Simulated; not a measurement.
# LaMg3: the change of pressure with volume per atom

Results calculated with an electronic-structure code, not measured. Periodic Kohn-Sham DFT of a crystal at fixed atoms; pressure and stress are positive in compression; the energy is the free energy less that of spherical unpolarised free atoms; site moments are those in the method's own spheres, positive along +z.

Cell of the first row (space group Fm-3m, No. 225):
```
cell vectors (Å)
   0.0000     3.6700     3.6700
   3.6700     0.0000     3.6700
   3.6700     3.6700     0.0000
atoms (fractions of the cell vectors)
La  0.00000  0.00000  0.00000
Mg  0.50000  0.50000  0.50000
Mg  0.25000  0.25000  0.25000
Mg  0.75000  0.75000  0.75000
```

Settings of every row: method all-electron PAW; functional LDA; relativity scalar; k mesh 9x9x9; filling fermi-dirac; smearing width 0.03 eV; nucleus gaussian.

Atom start moment: 0 on all atoms.

Limits: no spin-orbit coupling on heavy atoms.

| row | volume per atom (Å³) | pressure (GPa) |
| --- | --- | --- |
| 1 | 24.716 | -0.096 |
| 2 | 25.768 | ? |
| 3 | 26.293 | -2.368 |
| 4 | 26.556 | -2.685 |
| 5 | 27.345 | -3.547 |

Question: what pressure should row 2 give?

Worked fit of pressure. Take u = (V_r/V)^(2/3) − 1 with V_r = 26.425 Å³ an atom, which is twice the finite (Eulerian) strain; such expansions in the strain, on which the Birch-Murnaghan equation of state is built, carry the rest volume and the bulk modulus. The shown rows have u = 0.04558, 0.00334, -0.00329, -0.02256. Least squares give pressure = −2.529 + 47.855 × u + 121.2 × u² GPa; a straight line predicts inner rows, each left out in turn, worse (root mean square 0.081 against 0.00033 GPa). All shown rows lie on it to the printed digit. The withheld row has u = 0.01693, so the fit gives −2.529 + 47.855 × (0.01693) + 121.2 × (0.01693)² = -1.684 GPa.

The calculation gave -1.684 GPa. The fit meets it to the printed digit.

Timing: 5 timed runs behind this (inputs of 4 atoms) took 12 to 27 s of wall time each (median 13 s), on one thread of Arm Neoverse V1. Launch command: `dft run input.yaml --threads 1 --pin off --max-ram 4096MiB --backend cpu --events-out ev --progress --plain --runs-dir out`. The hosts were shared, so the times are rough. The program was a development build.
